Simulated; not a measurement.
NbB2:

```
Nb B
1.0
     3.08600    0.00000    0.00000
    -1.54300    2.67255    0.00000
     0.00000    0.00000    3.30600
Nb B
1 2
Direct
  0.00000 0.00000 0.00000
  0.66667 0.33333 0.50000
  0.33333 0.66667 0.50000
```

Base run:

```yaml
Program: an electronic-structure code
Functional: PBEsol
Potentials_or_basis: all-electron LAPW, scalar-relativistic
Cutoff: 271 eV (chosen from the basis error)
Basis_error_allowed: 0.002 eV/atom
k_mesh: 10 × 10 × 8
Occupations: fermi-dirac, width 0.05 eV
Spin: no spin polarisation
Hubbard_terms: Nb d U = 2 eV
```

Its results: band gap on the k mesh none (metal or under the smearing width); pressure 1.0 GPa.

Problem. The run is repeated on the same cell with these changes: hubbard terms from Nb d U = 2 eV to Nb d U = 4 eV. What comes out?

Solution. Band gap on the k mesh none (metal or under the smearing width); pressure 1.7 GPa.

Caveats: U is the effective U less J, on atomic orbitals that reach past the spheres; U without spin polarisation on a metal has little footing; the U is typed as a test and isn't derived for this compound; the density of states is complete only up to the lowest level of the last band computed.

Run times: of two timed runs behind this (inputs of 3 atoms), the shorter took 8 s of wall time and the longer 8.4 s, on 2 threads of Arm Neoverse V2. Launch command: `dft run input.yaml --threads 2 --pin off --max-ram 8192MiB --backend cpu --events-out ev --progress --plain --runs-dir out`. The hosts were shared, so the times are rough. The program was a development build.
